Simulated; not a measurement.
**Orbital-resolved density of states of NbGa3**

```
CELL_PARAMETERS angstrom
-1.89772 1.89772 4.36537
1.89772 -1.89772 4.36537
1.89772 1.89772 -4.36537
ATOMIC_POSITIONS crystal
Nb 0.00000 0.00000 0.00000
Ga 0.50000 0.50000 0.00000
Ga 0.75000 0.25000 0.50000
Ga 0.25000 0.75000 0.50000
```

Atoms are numbered in the order listed.

Structure from Materials Project entry mp-1973 (possibly hypothetical), not relaxed further.

Theory: DFT, LDA, all-electron LAPW, scalar-relativistic.

The runs use a Γ-centred 12×12×12 k mesh, Fermi–Dirac smearing of 0.03 eV, basis error target 1 meV/atom, no spin polarisation.

States per eV for one atom of each kind, in 0.4 eV bins named by their centres, from the Fermi level, projected on a minimal set of Löwdin-orthogonalised atomic shells; orbitals are real harmonics on the Cartesian axes, equal curves share a column, and empty bins are left out, as is all above 6.3 eV, near the top of the computed bands.

Nb1 4d:

```
# E all dz2 dxz=dyz dx2-y2 dxy
-10.7 0.01 0.00 0.00 0.00 0.00
-10.3 0.01 0.00 0.00 0.00 0.00
-9.9 0.02 0.00 0.01 0.00 0.01
-9.5 0.03 0.00 0.01 0.00 0.01
-9.1 0.05 0.01 0.01 0.00 0.02
-8.7 0.07 0.01 0.01 0.00 0.03
-8.3 0.10 0.02 0.02 0.00 0.05
-7.9 0.17 0.03 0.03 0.01 0.08
-7.5 0.12 0.03 0.03 0.01 0.03
-7.1 0.13 0.03 0.04 0.00 0.02
-6.7 0.14 0.03 0.04 0.01 0.02
-6.3 0.19 0.03 0.05 0.03 0.03
-5.9 0.25 0.03 0.05 0.05 0.07
-5.5 0.25 0.04 0.04 0.06 0.07
-5.1 0.24 0.06 0.03 0.07 0.05
-4.7 0.18 0.06 0.02 0.06 0.02
-4.3 0.20 0.04 0.04 0.07 0.03
-3.9 0.46 0.07 0.07 0.14 0.11
-3.5 0.44 0.07 0.05 0.14 0.12
-3.1 0.51 0.07 0.08 0.17 0.12
-2.7 0.93 0.17 0.13 0.22 0.27
-2.3 1.57 0.25 0.27 0.23 0.55
-1.9 1.36 0.34 0.32 0.19 0.21
-1.5 1.50 0.55 0.32 0.13 0.18
-1.1 0.94 0.20 0.27 0.02 0.18
-0.7 0.81 0.07 0.28 0.01 0.16
-0.3 0.65 0.02 0.23 0.02 0.15
0.1 0.41 0.04 0.11 0.09 0.05
0.5 0.98 0.31 0.07 0.42 0.12
0.9 1.65 0.50 0.10 0.70 0.25
1.3 2.05 0.40 0.17 1.19 0.13
1.7 1.15 0.10 0.34 0.26 0.11
2.1 1.12 0.12 0.34 0.08 0.23
2.5 0.64 0.10 0.18 0.05 0.13
2.9 0.98 0.21 0.28 0.08 0.13
3.3 0.54 0.13 0.13 0.06 0.10
3.7 0.44 0.15 0.08 0.03 0.09
4.1 0.46 0.10 0.11 0.02 0.12
4.5 0.43 0.08 0.09 0.02 0.15
4.9 0.36 0.06 0.07 0.03 0.13
5.3 0.29 0.05 0.06 0.03 0.09
5.7 0.16 0.04 0.04 0.03 0.02
6.1 0.21 0.03 0.05 0.03 0.05
```

Ga2 4p:

```
# E all pz px=py
-11.5 0.01 0.01 0.00
-11.1 0.03 0.02 0.01
-10.7 0.05 0.03 0.01
-10.3 0.08 0.05 0.01
-9.9 0.09 0.06 0.02
-9.5 0.08 0.05 0.02
-9.1 0.08 0.05 0.02
-8.7 0.07 0.04 0.02
-8.3 0.08 0.04 0.02
-7.9 0.09 0.06 0.02
-7.5 0.09 0.06 0.01
-7.1 0.08 0.06 0.01
-6.7 0.10 0.05 0.02
-6.3 0.18 0.04 0.07
-5.9 0.23 0.03 0.10
-5.5 0.16 0.03 0.06
-5.1 0.12 0.02 0.05
-4.7 0.07 0.01 0.03
-4.3 0.16 0.05 0.06
-3.9 0.43 0.10 0.16
-3.5 0.30 0.06 0.12
-3.1 0.36 0.04 0.16
-2.7 0.49 0.05 0.22
-2.3 0.51 0.05 0.23
-1.9 0.22 0.06 0.08
-1.5 0.14 0.05 0.05
-1.1 0.08 0.02 0.03
-0.7 0.05 0.01 0.02
-0.3 0.04 0.00 0.02
0.1 0.03 0.00 0.01
0.5 0.24 0.09 0.07
0.9 0.33 0.10 0.11
1.3 0.29 0.09 0.10
1.7 0.44 0.26 0.09
2.1 0.48 0.26 0.11
2.5 0.27 0.11 0.08
2.9 0.44 0.19 0.13
3.3 0.38 0.17 0.11
3.7 0.26 0.14 0.06
4.1 0.28 0.12 0.08
4.5 0.35 0.12 0.12
4.9 0.39 0.12 0.13
5.3 0.41 0.14 0.14
5.7 0.23 0.08 0.07
6.1 0.36 0.11 0.13
```

Ga3 4p:

```
# E all pz px=py
-11.5 0.01 0.00 0.01
-11.1 0.03 0.01 0.01
-10.7 0.05 0.01 0.02
-10.3 0.07 0.01 0.03
-9.9 0.08 0.01 0.04
-9.5 0.09 0.01 0.04
-9.1 0.13 0.02 0.06
-8.7 0.12 0.03 0.05
-8.3 0.15 0.05 0.05
-7.9 0.19 0.06 0.06
-7.5 0.13 0.04 0.04
-7.1 0.11 0.03 0.04
-6.7 0.10 0.03 0.03
-6.3 0.11 0.05 0.03
-5.9 0.12 0.06 0.03
-5.5 0.11 0.05 0.03
-5.1 0.11 0.05 0.03
-4.7 0.09 0.03 0.03
-4.3 0.18 0.05 0.07
-3.9 0.28 0.14 0.07
-3.5 0.20 0.10 0.05
-3.1 0.27 0.15 0.06
-2.7 0.45 0.19 0.13
-2.3 0.53 0.20 0.16
-1.9 0.50 0.18 0.16
-1.5 0.43 0.16 0.14
-1.1 0.19 0.05 0.07
-0.7 0.11 0.01 0.05
-0.3 0.05 0.00 0.02
0.1 0.03 0.01 0.01
0.5 0.14 0.02 0.06
0.9 0.24 0.04 0.10
1.3 0.20 0.04 0.08
1.7 0.24 0.06 0.09
2.1 0.21 0.06 0.08
2.5 0.10 0.03 0.04
2.9 0.20 0.05 0.07
3.3 0.18 0.05 0.06
3.7 0.22 0.06 0.08
4.1 0.27 0.07 0.10
4.5 0.34 0.11 0.11
4.9 0.38 0.14 0.12
5.3 0.44 0.16 0.14
5.7 0.32 0.11 0.10
6.1 0.36 0.15 0.11
```

Nb1 5s:

```
# E all
-11.9 0.01
-11.5 0.06
-11.1 0.06
-10.7 0.06
-10.3 0.05
-9.9 0.04
-9.5 0.03
-9.1 0.03
-8.7 0.02
-8.3 0.03
-7.9 0.02
-7.5 0.01
-7.1 0.01
-6.7 0.02
-6.3 0.03
-5.9 0.03
-5.5 0.02
-5.1 0.02
-4.7 0.01
-4.3 0.02
-3.9 0.05
-3.5 0.03
-3.1 0.02
-2.7 0.02
-2.3 0.02
-1.9 0.01
-1.5 0.01
-1.1 0.01
0.5 0.02
0.9 0.06
1.3 0.05
1.7 0.04
2.1 0.08
2.5 0.06
2.9 0.11
3.3 0.09
3.7 0.10
4.1 0.10
4.5 0.11
4.9 0.10
5.3 0.09
5.7 0.05
6.1 0.11
```

Ga2 4s:

```
# E all
-11.9 0.01
-11.5 0.03
-11.1 0.05
-10.7 0.06
-10.3 0.07
-9.9 0.07
-9.5 0.08
-9.1 0.12
-8.7 0.14
-8.3 0.19
-7.9 0.27
-7.5 0.14
-7.1 0.11
-6.7 0.09
-6.3 0.11
-5.9 0.15
-5.5 0.16
-5.1 0.17
-4.7 0.13
-4.3 0.05
-3.9 0.06
-3.5 0.07
-3.1 0.06
-2.7 0.09
-2.3 0.09
-1.9 0.07
-1.5 0.04
-1.1 0.03
-0.7 0.01
0.5 0.04
0.9 0.09
1.3 0.06
1.7 0.12
2.1 0.16
2.5 0.10
2.9 0.13
3.3 0.11
3.7 0.11
4.1 0.16
4.5 0.21
4.9 0.17
5.3 0.10
5.7 0.05
6.1 0.07
```

Ga3 4s:

```
# E all
-11.9 0.01
-11.5 0.04
-11.1 0.06
-10.7 0.07
-10.3 0.09
-9.9 0.11
-9.5 0.11
-9.1 0.12
-8.7 0.10
-8.3 0.09
-7.9 0.11
-7.5 0.10
-7.1 0.10
-6.7 0.11
-6.3 0.18
-5.9 0.22
-5.5 0.16
-5.1 0.13
-4.7 0.09
-4.3 0.07
-3.9 0.07
-3.5 0.06
-3.1 0.05
-2.7 0.05
-2.3 0.04
-1.9 0.03
-1.5 0.02
-1.1 0.01
-0.3 0.01
0.1 0.01
0.5 0.12
0.9 0.17
1.3 0.12
1.7 0.23
2.1 0.28
2.5 0.18
2.9 0.22
3.3 0.16
3.7 0.12
4.1 0.07
4.5 0.07
4.9 0.08
5.3 0.06
5.7 0.06
6.1 0.07
```

Time and hardware: the run behind this (4 atoms in its input) took 2.2 min (wall time) on one thread (processor not recorded). Launch command: `dft run input.yaml --threads 1 --pin off --max-ram 4096MiB --backend cpu --events-out ev --progress --plain --runs-dir out`. The program was a development build.
